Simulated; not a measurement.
# TiAl: phonons and Grüneisen parameters

Aim: phonons by finite displacements on a 2×2×2 mesh of wavevectors, at three volumes, and the mode Grüneisen parameters. Runs: cell and atoms relaxed (PAW); reference run (PAW); volume scaled by 0.980 (PAW); volume scaled by 1.020 (PAW); mode Grüneisen parameters (PAW).

Method: DFT r²SCAN, frozen-core PAW, scalar-relativistic unless said.

1 further run of the same task is left out (it didn't finish).

## (1) The system as given

It takes space group P4/mmm (No. 123, tetragonal). The conventional cell has a = 2.837 Å, b = 2.837 Å, c = 4.059 Å, α = 90.00°, β = 90.00°, γ = 90.00°. Ti (site symmetry 4/mmm) is surrounded by 4 Ti at 2.84 Å and 8 Al at 2.85 Å. Around Al (site symmetry 4/mmm) lie 4 Al at 2.84 Å and 8 Ti at 2.85 Å.

As a file:

```
Ti Al
1.0
     2.83730    0.00000    0.00000
     0.00000    2.83730    0.00000
     0.00000    0.00000    4.05910
Ti Al
1 1
Direct
  0.00000 0.00000 0.00000
  0.50000 0.50000 0.50000
```

Cartesian axes are those of the input's lattice vectors. The structure goes back to a database entry.

## (2) Cell and atoms relaxed, PAW

File input.yaml:

```yaml
crystal:
  lattice:
    - [2.8373, 0.0, 0.0]
    - [0.0, 2.8373, 0.0]
    - [0.0, 0.0, 4.0591]
  atoms:
    - { symbol: Ti, position: [0.0, 0.0, 0.0] }
    - { symbol: Al, position: [0.5, 0.5, 0.5] }
kpoints:
  mp_grid: { grid: [14, 14, 10] }
scf:
  occupations: { method: fermi_dirac, width: 0.1 }
hamiltonian:
  xc: r2scan
  pseudopotentials: { kind: paw }
relax:
  f_tol: 0.002
  max_steps: 80
  cell: {}
output:
  forces: true
  stress: true
  write_density: true
  write_potential: true
  elf: true
  volumetric_format: npy
```

Launch:

```bash
$ dft run input.yaml --threads 2 --pin off --max-ram 5120MiB --backend cpu --events-out ev --progress --plain --runs-dir out
```

Standard output:

```text
Engine: dft
Pseudopotentials: kind: paw
Pseudopotential: Ti, paw, valence charge 12, recommended cutoff 500 eV (meta_gga), Ti.paw
Pseudopotential: Al, paw, valence charge 3, recommended cutoff 500 eV (meta_gga), Al.paw
Functional definition: r2SCAN
  parameter k0 = 0.174
  parameter k1 = 0.065
  parameter a1 = 4.9479
  exchange = r2scan_x(k0 = k0, k1 = k1, a1 = a1)
  correlation = r2scan_c
Crystal: 2 atoms, lattice volume = 32.677 Å³
Basis set: ecut = 500 eV, 831 PW (Γ), exchange–correlation on 96×96×120 points (64 copies of the dense FFT grid, shifted against one another)
Bands: 12, of which v1, the nominal top of the filled ones, is band 8 counted from 1 (7 counted from 0)
Symmetry: 16 space group operations
Space group: P4/mmm (ITA 123), of the structure as read, at distance tolerance 3.2e-5 Å
k-points: 216 of 1960
Non-local potential: Ti, projectors of the file, l = 0: 3, l = 1: 2, l = 2: 3, l = 3: 1
Non-local potential: Al, projectors of the file, l = 0: 2, l = 1: 2, l = 2: 1
PAW form: soft (Blöchl's): semilocal exchange-correlation on the pseudo side does not see the compensation charge
PAW frozen core: Ti, regenerated for the run's functional (the file was generated under x = pbe(κ = 0.804, μ = 0.2195149727645171), c = pbe(β = 0.06672455060314922))
PAW frozen core: Al, regenerated for the run's functional (the file was generated under x = pbe(κ = 0.804, μ = 0.2195149727645171), c = pbe(β = 0.06672455060314922))
PAW one-centre angular grid: Ti, 590 points (default); XC on 160 Gauss nodes
PAW one-centre angular grid: Al, 302 points (default); XC on 160 Gauss nodes
Initial density: superposition of atomic densities (neutral atoms: chi_scale 0, normalization atom), corrected by the library's trained network
Initial wavefunctions: pseudopotential atomic-orbital guess
Functional: x = r2scan, c = r2scan; τ floored in thin density (d = 2e-4 eV/Å³)
SCF iter   1: F=—  HF=-3045.677903 eV  |F-HF|=—  |Δ(HF+E_count)|=         —  Δρ=1.15e-2  dr2=3.79e-2  dr2_τ=1.79e-2  ethr=1.77e-3  ⟨swp⟩=4.9  Hψ=13179  notcnv=0
preconditioner: auto → none  [metal: Δε(μ)=0.010 eV  Ē_g=5.729 eV  σ=0.100 eV  W_gap=0.02  n_scr=6 (ndim 8)  ℏωp=17.2 eV  f_vac=0.000  D(μ)=1.65/eV (n_scr^D=14)  sad-step TF]
SCF iter   2: F=—  HF=-3045.706708 eV  |F-HF|=—  |Δ(HF+E_count)|=   2.88e-2  Δρ=3.87e-3  dr2=3.34e-3  dr2_τ=6.15e-4  ethr=2.53e-4  ⟨swp⟩=2.6  Hψ=6594  notcnv=0
SCF iter   3: F=—  HF=-3045.707061 eV  |F-HF|=—  |Δ(HF+E_count)|=   3.54e-4  Δρ=1.84e-3  dr2=8.10e-4  dr2_τ=4.35e-5  ethr=2.23e-5  ⟨swp⟩=2.2  Hψ=3284  notcnv=0
SCF iter   4: F=—  HF=-3045.707354 eV  |F-HF|=—  |Δ(HF+E_count)|=   2.93e-4  Δρ=8.27e-4  dr2=2.29e-4  dr2_τ=1.83e-5  ethr=5.40e-6  ⟨swp⟩=2.8  Hψ=4099  notcnv=0
SCF iter   5: F=—  HF=-3045.707361 eV  |F-HF|=—  |Δ(HF+E_count)|=   7.22e-6  Δρ=1.74e-4  dr2=4.23e-6  dr2_τ=3.82e-7  ethr=1.53e-6  ⟨swp⟩=2.2  Hψ=3144  notcnv=0
SCF iter   6: F=—  HF=-3045.707367 eV  |F-HF|=—  |Δ(HF+E_count)|=   6.04e-6  Δρ=1.50e-5  dr2=4.04e-8  dr2_τ=1.09e-9  ethr=6.67e-10  ⟨swp⟩=5.4  Hψ=13865  notcnv=0
SCF iter   7: F=-3045.707367 eV  HF=-3045.707367 eV  |F-HF|=4.95e-10  |Δ(HF+E_count)|=   1.66e-8  Δρ=3.01e-6  dr2=2.19e-9  dr2_τ=5.70e-11  ethr=2.69e-10  ⟨swp⟩=4.4  Hψ=12390  notcnv=0
SCF 1 converged in 7 iterations: F = -3045.707367 eV  dr2 = 2.19e-9
relax step   1: F+E_penalty+E_count = -3045.70736742 eV  Δ(F+E_penalty+E_count) = +0.000e0 eV  max|allowed force component| = 1.695e-31 eV/Å  Δτ_max = 0.0000 Å  P = -1.956 GPa  Ω = 32.677 Å³  (7 SCF iters, dr2 threshold 1.00e-7 eV, accepted)
Crystal: 2 atoms, lattice volume = 31.746 Å³
Basis set: ecut = 500 eV, 807 PW (Γ), exchange–correlation on 96×96×120 points (64 copies of the dense FFT grid, shifted against one another)
Initial density: handed on by an earlier stage of this run
Initial wavefunctions: those handed on with the density
iter 1 solved again at ethr=5.52e-6 eV; its pass at ethr=3.10e-3 eV (dr2=8.27e-4 eV) is discarded
SCF iter   1: F=—  HF=-3045.696903 eV  |F-HF|=—  |Δ(HF+E_count)|=         —  Δρ=1.29e-3  dr2=8.95e-4  dr2_τ=7.01e-3  ethr=5.52e-6  ⟨swp⟩=2.0  Hψ=16643  notcnv=0
preconditioner: auto → none  [metal: Δε(μ)=0.005 eV  Ē_g=5.788 eV  σ=0.100 eV  W_gap=0.01  n_scr=6 (ndim 8)  ℏωp=17.4 eV  f_vac=0.000  D(μ)=1.59/eV (n_scr^D=14)]
SCF iter   2: F=—  HF=-3045.709928 eV  |F-HF|=—  |Δ(HF+E_count)|=   1.30e-2  Δρ=7.69e-4  dr2=3.32e-4  dr2_τ=1.45e-5  ethr=5.52e-6  ⟨swp⟩=2.0  Hψ=4264  notcnv=0
SCF iter   3: F=—  HF=-3045.709895 eV  |F-HF|=—  |Δ(HF+E_count)|=   3.38e-5  Δρ=6.05e-4  dr2=1.25e-4  dr2_τ=9.59e-6  ethr=2.22e-6  ⟨swp⟩=2.2  Hψ=3380  notcnv=0
SCF iter   4: F=—  HF=-3045.709877 eV  |F-HF|=—  |Δ(HF+E_count)|=   1.76e-5  Δρ=2.00e-4  dr2=8.12e-6  dr2_τ=1.52e-6  ethr=8.32e-7  ⟨swp⟩=2.1  Hψ=3056  notcnv=0
SCF iter   5: F=—  HF=-3045.709881 eV  |F-HF|=—  |Δ(HF+E_count)|=   4.01e-6  Δρ=6.44e-5  dr2=1.44e-6  dr2_τ=9.88e-8  ethr=5.42e-8  ⟨swp⟩=2.3  Hψ=3919  notcnv=0
SCF iter   6: F=-3045.709881 eV  HF=-3045.709881 eV  |F-HF|=4.48e-8  |Δ(HF+E_count)|=   2.86e-7  Δρ=1.37e-5  dr2=9.37e-8  dr2_τ=2.65e-9  ethr=1.33e-9  ⟨swp⟩=5.1  Hψ=13153  notcnv=0
SCF 2 converged in 6 iterations: F = -3045.709881 eV  dr2 = 9.37e-8
relax step   2: F+E_penalty+E_count = -3045.70988112 eV  Δ(F+E_penalty+E_count) = -2.514e-3 eV  max|allowed force component| = 3.205e-31 eV/Å  Δτ_max = 0.0000 Å  P = +1.512 GPa  Ω = 31.746 Å³  energy of the carried Pulay correction = +2.958e-4 eV  (6 SCF iters, dr2 threshold 2.00e-7 eV, accepted)
Crystal: 2 atoms, lattice volume = 32.137 Å³
Basis set: ecut = 500 eV, 815 PW (Γ), exchange–correlation on 96×96×120 points (64 copies of the dense FFT grid, shifted against one another)
iter 1 solved again at ethr=8.41e-7 eV; its pass at ethr=3.10e-3 eV (dr2=1.26e-4 eV) is discarded
SCF iter   1: F=—  HF=-3045.709477 eV  |F-HF|=—  |Δ(HF+E_count)|=         —  Δρ=4.77e-4  dr2=1.31e-4  dr2_τ=1.20e-3  ethr=8.41e-7  ⟨swp⟩=2.0  Hψ=16494  notcnv=0
preconditioner: auto → none  [metal: Δε(μ)=0.015 eV  Ē_g=5.721 eV  σ=0.100 eV  W_gap=0.04  n_scr=6 (ndim 8)  ℏωp=17.3 eV  f_vac=0.000  D(μ)=1.63/eV (n_scr^D=14)]
SCF iter   2: F=—  HF=-3045.711576 eV  |F-HF|=—  |Δ(HF+E_count)|=   2.10e-3  Δρ=3.25e-4  dr2=6.27e-5  dr2_τ=2.11e-6  ethr=8.41e-7  ⟨swp⟩=2.0  Hψ=4273  notcnv=0
SCF iter   3: F=—  HF=-3045.711567 eV  |F-HF|=—  |Δ(HF+E_count)|=   8.30e-6  Δρ=2.41e-4  dr2=1.89e-5  dr2_τ=1.48e-6  ethr=4.18e-7  ⟨swp⟩=2.2  Hψ=3340  notcnv=0
SCF iter   4: F=—  HF=-3045.711565 eV  |F-HF|=—  |Δ(HF+E_count)|=   2.70e-6  Δρ=7.39e-5  dr2=1.02e-6  dr2_τ=2.41e-7  ethr=1.26e-7  ⟨swp⟩=2.3  Hψ=3384  notcnv=0
SCF iter   5: F=-3045.711565 eV  HF=-3045.711565 eV  |F-HF|=2.48e-8  |Δ(HF+E_count)|=   5.85e-7  Δρ=2.16e-5  dr2=1.70e-7  dr2_τ=1.28e-8  ethr=1.33e-9  ⟨swp⟩=5.0  Hψ=13255  notcnv=0
SCF 3 converged in 5 iterations: F = -3045.711565 eV  dr2 = 1.70e-7
relax step   3: F+E_penalty+E_count = -3045.71156515 eV  Δ(F+E_penalty+E_count) = -1.684e-3 eV  max|allowed force component| = 1.233e-31 eV/Å  Δτ_max = 0.0000 Å  P = -0.001 GPa  Ω = 32.137 Å³  energy of the carried Pulay correction = +1.685e-4 eV  (5 SCF iters, dr2 threshold 2.00e-7 eV, accepted)
Crystal: 2 atoms, lattice volume = 32.136 Å³
iter 1 solved again at ethr=5.89e-9 eV; its pass at ethr=3.10e-3 eV (dr2=8.83e-7 eV) is discarded
SCF iter   1: F=—  HF=-3045.711572 eV  |F-HF|=—  |Δ(HF+E_count)|=         —  Δρ=7.18e-5  dr2=1.14e-6  dr2_τ=7.88e-6  ethr=5.89e-9  ⟨swp⟩=2.3  Hψ=16163  notcnv=0
preconditioner: auto → none  [metal: Δε(μ)=0.011 eV  Ē_g=5.725 eV  σ=0.100 eV  W_gap=0.03  n_scr=6 (ndim 8)  ℏωp=17.3 eV  f_vac=0.000  D(μ)=1.62/eV (n_scr^D=14)]
SCF iter   2: F=—  HF=-3045.711583 eV  |F-HF|=—  |Δ(HF+E_count)|=   1.03e-5  Δρ=2.93e-5  dr2=2.38e-7  dr2_τ=1.79e-8  ethr=5.89e-9  ⟨swp⟩=2.0  Hψ=4275  notcnv=0
SCF iter   3: F=—  HF=-3045.711583 eV  |F-HF|=—  |Δ(HF+E_count)|=   2.66e-8  Δρ=1.77e-5  dr2=7.65e-8  dr2_τ=2.83e-9  ethr=1.58e-9  ⟨swp⟩=2.1  Hψ=3188  notcnv=0
SCF iter   4: F=—  HF=-3045.711583 eV  |F-HF|=—  |Δ(HF+E_count)|=   3.17e-8  Δρ=1.43e-5  dr2=9.26e-8  dr2_τ=3.65e-9  ethr=2.10e-10  ⟨swp⟩=6.9  Hψ=11742  notcnv=0
SCF iter   5: F=-3045.711583 eV  HF=-3045.711583 eV  |F-HF|=1.21e-10  |Δ(HF+E_count)|=   1.17e-8  Δρ=1.70e-6  dr2=6.20e-10  dr2_τ=5.94e-11  ethr=2.10e-10  ⟨swp⟩=5.0  Hψ=12373  notcnv=0
SCF 4 converged in 5 iterations: F = -3045.711583 eV  dr2 = 6.20e-10
relax step   4: F+E_penalty+E_count = -3045.71158265 eV  Δ(F+E_penalty+E_count) = -1.750e-5 eV  max|allowed force component| = 2.465e-31 eV/Å  Δτ_max = 0.0000 Å  P = +0.002 GPa  Ω = 32.136 Å³  energy of the carried Pulay correction = +1.680e-4 eV  (5 SCF iters, dr2 threshold 3.15e-8 eV, accepted)
Initial wavefunctions: pseudopotential atomic-orbital guess (no wavefunctions were taken with the density)
iter 1 solved again at ethr=4.70e-9 eV; its pass at ethr=3.10e-3 eV (dr2=7.05e-7 eV) is discarded
SCF iter   1: F=—  HF=-3045.711422 eV  |F-HF|=—  |Δ(HF+E_count)|=         —  Δρ=3.31e-5  dr2=3.69e-8  dr2_τ=4.52e-7  ethr=4.70e-9  ⟨swp⟩=3.1  Hψ=20910  notcnv=0
preconditioner: auto → none  [metal: Δε(μ)=0.012 eV  Ē_g=5.724 eV  σ=0.100 eV  W_gap=0.03  n_scr=6 (ndim 8)  ℏωp=17.3 eV  f_vac=0.000  D(μ)=1.62/eV (n_scr^D=14)]
SCF iter   2: F=—  HF=-3045.711422 eV  |F-HF|=—  |Δ(HF+E_count)|=   1.23e-7  Δρ=1.66e-5  dr2=1.15e-8  dr2_τ=1.71e-8  ethr=2.46e-10  ⟨swp⟩=2.1  Hψ=3968  notcnv=0
SCF iter   3: F=—  HF=-3045.711422 eV  |F-HF|=—  |Δ(HF+E_count)|=   2.84e-8  Δρ=4.39e-6  dr2=7.23e-9  dr2_τ=2.84e-10  ethr=7.69e-11  ⟨swp⟩=2.0  Hψ=3909  notcnv=0
SCF iter   4: F=—  HF=-3045.711422 eV  |F-HF|=—  |Δ(HF+E_count)|=   1.37e-9  Δρ=1.28e-6  dr2=1.02e-9  dr2_τ=7.21e-11  ethr=4.82e-11  ⟨swp⟩=3.0  Hψ=4484  notcnv=0
SCF iter   5: F=—  HF=-3045.711422 eV  |F-HF|=—  |Δ(HF+E_count)|=  1.16e-10  Δρ=5.36e-7  dr2=6.82e-11  dr2_τ=1.35e-11  ethr=6.78e-12  ⟨swp⟩=1.8  Hψ=2865  notcnv=0
SCF iter   6: F=-3045.711422 eV  HF=-3045.711422 eV  |F-HF|=1.82e-12  |Δ(HF+E_count)|=  5.73e-11  Δρ=1.03e-7  dr2=2.94e-12  dr2_τ=1.22e-12  ethr=1.00e-12  ⟨swp⟩=5.0  Hψ=9305  notcnv=0
SCF 5 converged in 6 iterations: F = -3045.711422 eV  dr2 = 2.94e-12
relax step   5: F+E_penalty+E_count = -3045.71142243 eV  Δ(F+E_penalty+E_count) = +1.602e-4 eV  max|allowed force component| = 1.972e-31 eV/Å  Δτ_max = 0.0000 Å  P = -0.001 GPa  Ω = 32.136 Å³  stress off target by 3.72e-2 GPa  SCF on the basis re-selected at this cell (its energy is not comparable with the rows above)  (6 SCF iters)
basis re-selected at this cell: Δ(F+E_penalty+E_count) = +1.602e-4 eV, ΔP = -0.004 GPa vs the last step (what re-selecting the basis moved, of the pressure what is left beyond the Pulay correction that the steps carried, after the strain that the cell walked since its last selection, with what the two solves' SCF thresholds leave and, on support functions, any second-order correction that the steps lacked; it is no measure of the basis error at this ecutwfc). This SCF's stress stands 3.72e-2 GPa from its target on what of the cell is left free (relax.cell.stress_tol is 5.00e-2 GPa) and its largest allowed force component is 1.97e-31 eV/Å (relax.f_tol is 2.00e-3 eV/Å): within both
SCF converged after 6 iterations
Free energy (F): -3045.711422 eV
Harris-Foulkes:  -3045.711422 eV  (|F-HF|=1.82e-12)
Internal energy: -3045.658208 eV  (E = F + TS)
E sigma→0 (E₀):  -3045.684815 eV
Entropy (-TS):   -0.053214 eV (-26.607 meV/atom)
Fermi energy:    11.123700 eV
--- Per-component energies (eV) ---
  E_band       = -176.776202
  E_kinetic    = 297.177699
  E_local      = -1069.784181  (includes V_loc(G=0)·N_el)
  E_nonlocal   = 17.882897
  E_hartree    = 458.407451
  E_xc         = -130.303604
  E_vxc        = -164.800214  (∫ρ·V_xc dr)
  E_paw        = -1530.536255  (= ΣΔE_a)
  E_vpaw       = -184.405875  (= ΣTr[D̂ρ^β])
  E_aug_tail   = 0.000093  (compensation charges beyond the density's cutoff)
  E_vtau       = 10.338460  (kinetic-family band-sum trace: ∫τ·v_τ [+ j·A + Jᵃ·Aᵃ] dr)
  E_ewald      = -1088.188743
  E_core_change = -0.313565  (= ΣΔE_core)
  E_smearing   = -0.053214  (= −TS)
  E_closure    = 0.000000  (closes the sum)
  Σ components = -3045.711422   (vs F -3045.711422, Δ=0.00e0)
--- Forces (eV/Å), atoms counted from 1 ---
  atom   1  Ti    -0.00000000     0.00000000     0.00000000
  atom   2  Al    -0.00000000     0.00000000     0.00000000
  max |Σ_I F_I| component: 3.94e-31 eV/Å
--- Stress (GPa, compression-positive) ---
       -0.020548       0.000000       0.000000
        0.000000      -0.020548       0.000000
        0.000000       0.000000       0.037151
  P = ⅓ Tr σ = -0.0013 GPa (-0.013 kbar)
--- Band table (eV; the first three rows and the last of 216) ---
  k-point 0: bands = ["-47.8602", "-23.2138", "-22.7349", "-22.7349", "1.4621", "9.1162", "10.1358", "10.5902", "13.4940", "13.4940", "14.8270", "17.7081"]
  k-point 1: bands = ["-47.8602", "-23.2157", "-22.7348", "-22.7348", "1.5590", "8.6285", "10.1523", "10.8784", "13.4549", "13.4549", "14.8283", "18.0007"]
  k-point 2: bands = ["-47.8600", "-23.2205", "-22.7347", "-22.7347", "1.8407", "7.6841", "10.1963", "11.2983", "13.3567", "13.3567", "14.8318", "18.7682"]
  k-point 215: bands = ["-47.7338", "-23.1791", "-23.1791", "-23.1030", "8.4957", "8.7000", "8.7000", "13.2927", "13.5003", "13.7864", "15.4185", "15.4185"]
--- Relaxed structure (4 steps of the walk, 4 accepted, 1 SCFs on fresh bases) ---
  F+E_penalty+E_count = -3045.71142243 eV   max|allowed force component| = 1.972e-31 eV/Å   (the final SCF, on the basis selected at the relaxed cell)
  cell:  # Å, volume = 32.1361 Å³
    - [2.812267108887318, -7.691508102018681e-34, 0.0]
    - [-7.691508102018681e-34, 2.812267108887318, 0.0]
    - [0.0, 0.0, 4.063311399787414]
  atoms:
    - { symbol: Ti, position: [-4.7727399011288024e-36, -1.7234894087409563e-36, 0.0] }
    - { symbol: Al, position: [0.49999999999999994, 0.49999999999999994, 0.49999999999999994] }
```

It took 23 s on 2 threads of Arm Neoverse V2, shared host; peak memory 0.49 GiB.

Relaxation path:

| step | energy from step 1 (eV/cell) | largest force component (eV/Å) | pressure (GPa) | volume (Å³) |
| --- | --- | --- | --- | --- |
| 1 | 0.0000 | 0.0000 | -1.96 | 32.68 |
| 2 | -0.0025 | 0.0000 | 1.51 | 31.75 |
| 3 | -0.0042 | 0.0000 | 0.00 | 32.14 |
| 4 | -0.0042 | 0.0000 | 0.00 | 32.14 |
| 5 | -0.0041 | 0.0000 | 0.00 | 32.14 |

Step 1 is the start. Step 5 repeats the geometry before on a plane-wave basis chosen anew for that cell, so the energy can jump there without any move; the table keeps such jumps.

| input's cell | before | after | change |
| --- | --- | --- | --- |
| a (Å) | 2.837 | 2.812 | -0.9 % |
| b (Å) | 2.837 | 2.812 | -0.9 % |
| c (Å) | 4.059 | 4.063 | +0.1 % |
| volume (Å³/atom) | 16.34 | 16.07 | -1.7 % |

(Continued in part 2 of 2.)
